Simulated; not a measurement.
## Rh: the effect of functional

Crystal: Rh.

```xyz
4
Lattice="2.6917 0.0000 0.0000 -1.3459 2.3311 0.0000 0.0000 0.0000 8.7981" Properties=species:S:1:pos:R:3 pbc="T T T"
Rh    1.3459    0.7770    6.5986
Rh    0.0000    0.0000    4.3990
Rh    0.0000    1.5541    2.1995
Rh    0.0000    0.0000    0.0000
```

This isn't the form of Rh at room conditions, which is fcc.

Alike in all runs:

| Property | Result |
| --- | --- |
| Program | unnamed code |
| Task | band structure |
| Potentials or basis | all-electron LAPW, scalar-relativistic |
| Basis error allowed | 0.002 eV/atom |
| k mesh | 11 × 11 × 3 |
| Occupations | fermi-dirac, width 0.05 eV |
| Spin | no spin polarisation |

```tsv
functional	cutoff	pressure (GPa)
PBEsol	257 eV (chosen from the basis error)	?
LDA	256 eV (chosen from the basis error)	-11.6
r2SCAN	257 eV (chosen from the basis error)	-1.1
```

**Question.** What does the run with functional PBEsol give?

**Answer.** Pressure -5.6 GPa.

Wall-clock times with 4 atoms in the input: PBEsol band structure, 23 s; LDA band structure, 23 s; r2SCAN band structure, 26 s. They ran on 2 threads of Intel Xeon Platinum 8488C (Sapphire Rapids). Each time covers all that its run computed. The hosts were shared, so the times are rough. The program was a development build.
